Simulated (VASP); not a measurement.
Here is a VASP 6.6.1 calculation.

File INCAR:

```
PREC = Accurate
ENCUT = 600
EDIFF = 1E-6
ISMEAR = 0
SIGMA = 0.03
LREAL = False
LASPH = True
NELM = 80
ALGO = Normal
ISIF = 3
LWAVE = False
LCHARG = False
GGA = PS
IBRION = 2
NSW = 90
EDIFFG = -0.01
KPAR = 2
```

The input KPOINTS:

```
regular mesh
0
Gamma
  9 9 3
```

The input POSCAR:

```
HgS
1.0
    4.1450000000      0.0000000000      0.0000000000
   -2.0725000000      3.5896752987      0.0000000000
    0.0000000000      0.0000000000      9.4960000000
Hg S
3 3
Direct
    0.7198000000      0.0000000000      0.6666666667
    0.0000000000      0.7198000000      0.3333333333
    0.2802000000      0.2802000000      0.0000000000
    0.4889000000      0.0000000000      0.1666666667
    0.0000000000      0.4889000000      0.8333333333
    0.5111000000      0.5111000000      0.5000000000
```

Potentials or basis: VASP PAW PBE potentials, release 64 (Hg, S).

The run is started by

```sh
$ cat potpaw_PBE.64/Hg/POTCAR potpaw_PBE.64/S/POTCAR > POTCAR
$ mpirun -np 2 vasp_std > vasp.out
```

Estimate the space group after relaxing (to 0.05 Å).

P3_221 (No. 154).

What does it give for the band gap on the k mesh?

1.18 eV, indirect (least direct gap 1.21 eV).

What does it give for the relaxed volume?

23.31 Å³/atom.

The path:
| step | energy change (eV) | largest force (eV/Å) | pressure (GPa) | volume (Å³) |
| --- | --- | --- | --- | --- |
| 1 | 0.0000 | 0.2609 | 1.05 | 141.29 |
| 2 | -0.0062 | 0.0273 | -0.80 | 144.47 |
| 3 | -0.0094 | 0.0765 | -0.14 | 143.27 |
| 4 | -0.0107 | 0.0629 | -0.12 | 143.03 |
| 5 | -0.0130 | 0.0305 | -0.04 | 142.28 |
| 6 | -0.0132 | 0.0406 | -0.01 | 141.98 |
| 7 | -0.0136 | 0.0385 | -0.01 | 141.85 |
| 8 | -0.0148 | 0.0316 | -0.01 | 141.47 |
| 9 | -0.0164 | 0.0190 | -0.01 | 140.71 |
| 10 | -0.0165 | 0.0117 | 0.03 | 139.18 |
| 11 | -0.0169 | 0.0073 | 0.01 | 139.86 |

Caveat: the PAW data sets were made with another functional, which shifts forces and pressure a little; spin-orbit coupling is left out, which moves the levels of the heavy elements; an odd mesh through Γ misses points on the zone boundary, where band edges often lie.

Run time: the PBEsol cell relaxation behind this (6 atoms in its input) took 6.7 min on 2 MPI ranks of Intel Xeon 6975P-C (Granite Rapids). The host was shared with other jobs, which can slow a run.
